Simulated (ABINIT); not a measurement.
CuO:

```
Cu O
1.0
     1.99097   -2.15355    0.00000
     1.99097    2.15355    0.00000
     0.00000    0.00000    5.15593
Cu O
2 2
Direct
  0.50000 0.00000 0.00000
  0.00000 0.50000 0.50000
  0.50000 0.50000 0.25000
  0.50000 0.50000 0.75000
```

Measurements of this composition are mostly on another form, of space group No. 15.

* Program: ABINIT 10.8.3 (patched build)
* Task: relaxation of cell and atoms
* Functional: LDA
* Potentials or basis: JTH PAW LDA v2.0
* Cutoff: 707 eV
* k mesh: 6 × 6 × 4
* Occupations: fermi-dirac, width 0.05 eV
* Spin: no spin polarisation

At the start: pressure -11.8 GPa; volume 11.05 Å³/atom.

**Question.** Where does the relaxation end?

**Answer.** Over 14 steps the energy falls by 31.5 meV/atom and the volume is 10.29 Å³/atom (-6.9 %); space group P4_2/mmc (No. 131, to 0.05 Å).

The path:
```
step  energy change (eV)  largest force (eV/Å)  pressure (GPa)  volume (Å³)
   1              0.0000                0.0000          -11.80        44.21
   2             -0.0915                0.0000           -6.15        42.64
   3             -0.1194                0.0000            0.71        41.09
   4             -0.1205                0.0000           -0.04        41.22
   5             -0.1215                0.0000           -0.45        41.27
   6             -0.1226                0.0000           -0.44        41.20
   7             -0.1229                0.0000           -0.15        41.12
   8             -0.1231                0.0000            0.10        41.05
   9             -0.1234                0.0000            0.36        41.00
  10             -0.1240                0.0000            0.71        40.95
  11             -0.1250                0.0000            1.02        40.91
  12             -0.1256                0.0000            0.80        40.98
  13             -0.1260                0.0000            0.16        41.14
  14             -0.1261                0.0000            0.02        41.17
```

Final structure:
```cif
data_structure
_symmetry_space_group_name_H-M 'P 1'
_symmetry_Int_Tables_number 1
_cell_length_a 2.8537
_cell_length_b 2.8537
_cell_length_c 5.0551
_cell_angle_alpha 90.000
_cell_angle_beta 90.000
_cell_angle_gamma 89.841
_cell_volume 41.17
loop_
_atom_site_label
_atom_site_type_symbol
_atom_site_fract_x
_atom_site_fract_y
_atom_site_fract_z
_atom_site_occupancy
Cu1 Cu 0.50000 0.00000 0.00000 1
Cu2 Cu 0.00000 0.50000 0.50000 1
O1 O 0.50000 0.50000 0.25000 1
O2 O 0.50000 0.50000 0.75000 1
```

Caveat: the run has no spin polarisation.

Time and hardware: the LDA cell relaxation behind this (4 atoms in its input) took 24 min on one thread of Arm Neoverse V1. Command: `abinit run.abi > log 2>&1`. The host was shared with other jobs, which can slow a run.
